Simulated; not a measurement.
## Convergence notes, G0W0 on LiF (Fm-3m)

LiF (Fm-3m) from a database structure, relaxed with r2SCAN; one-shot G0W0 without spin-orbit coupling. The values are computed, spin-unpolarised, and not measurements.

```xyz
2
Lattice="0.0000 1.9951 1.9951 1.9951 0.0000 1.9951 1.9951 1.9951 0.0000" Properties=species:S:1:pos:R:3 pbc="T T T"
Li    0.0000    0.0000    0.0000
F     1.9951    1.9951    1.9951
```

Gaps are read over the mesh points alone. G0W0 here is at a finite number of bands, screening cutoff and k mesh, not at the basis limit.
```json
{"start": "PBE", "potentials": "PAW", "frequency model": "contour deformation", "mesh": "8×8×8", "empty bands": "47", "screening cutoff (eV)": "120", "Kohn-Sham gap (eV)": "9.34", "G0W0 gap (eV)": "13.49"}
{"start": "PBE", "potentials": "PAW", "frequency model": "contour deformation", "mesh": "8×8×8", "empty bands": "117", "screening cutoff (eV)": "220", "Kohn-Sham gap (eV)": "9.34", "G0W0 gap (eV)": "13.75"}
{"start": "PBE", "potentials": "PAW", "frequency model": "contour deformation", "mesh": "8×8×8", "empty bands": "216", "screening cutoff (eV)": "300", "Kohn-Sham gap (eV)": "9.34", "G0W0 gap (eV)": "13.84"}
{"start": "HSE06", "potentials": "PAW", "frequency model": "contour deformation", "mesh": "8×8×8", "empty bands": "117", "screening cutoff (eV)": "220", "Kohn-Sham gap (eV)": "11.67", "G0W0 gap (eV)": "14.73"}
{"start": "r2SCAN", "potentials": "PAW", "frequency model": "contour deformation", "mesh": "8×8×8", "empty bands": "117", "screening cutoff (eV)": "220", "Kohn-Sham gap (eV)": "10.33", "G0W0 gap (eV)": "14.26"}
{"start": "PBE0", "potentials": "PAW", "frequency model": "contour deformation", "mesh": "8×8×8", "empty bands": "117", "screening cutoff (eV)": "220", "Kohn-Sham gap (eV)": "12.43", "G0W0 gap (eV)": "14.94"}
{"start": "PBE", "potentials": "PAW", "frequency model": "Godby-Needs pole", "mesh": "8×8×8", "empty bands": "117", "screening cutoff (eV)": "220", "Kohn-Sham gap (eV)": "9.34", "G0W0 gap (eV)": "13.70"}
{"start": "PBE", "potentials": "PAW", "frequency model": "contour deformation", "mesh": "12×12×12", "empty bands": "25", "screening cutoff (eV)": "80", "Kohn-Sham gap (eV)": "9.34", "G0W0 gap (eV)": "13.46"}
{"start": "PBE", "potentials": "norm-conserving", "frequency model": "contour deformation", "mesh": "8×8×8", "empty bands": "117", "screening cutoff (eV)": "220", "Kohn-Sham gap (eV)": "9.32", "G0W0 gap (eV)": "13.74"}
```

G0W0 moves the gap on the mesh from 9.34 eV (PBE) to 13.84 eV (direct at Γ). Renormalisation factors Z lie between 0.81 and 0.89.

Raising bands and cutoff together moves the gap by +0.26 eV (120 to 220 eV), then +0.09 eV (220 to 300 eV); the last step is still large, so the basis limit isn't reached. Starting from HSE06 (11.67 eV against PBE's 9.34 eV) gives 14.73 eV, +0.98 eV from G0W0@PBE at the same screening cutoff. Starting from r2SCAN (10.33 eV against PBE's 9.34 eV) gives 14.26 eV, +0.51 eV from G0W0@PBE at the same screening cutoff. Starting from PBE0 (12.43 eV against PBE's 9.34 eV) gives 14.94 eV, +1.19 eV from G0W0@PBE at the same screening cutoff. The Godby-Needs plasmon pole differs from contour deformation by -0.05 eV. Norm-conserving potentials (wave cutoff 1320 eV against 420 eV) shift the quasiparticle gap by -0.01 eV and the PBE gap by -0.02 eV. r2SCAN runs take a wave cutoff of 500 eV.

Timing: 9 timed runs behind this (inputs of 2 atoms) took 11 s to 7 min of wall time each (median 47 s), on one NVIDIA H100 GPU, with 4 threads of AMD EPYC 7R13 (Zen 3). The hosts were shared with other jobs. The program was a development build.
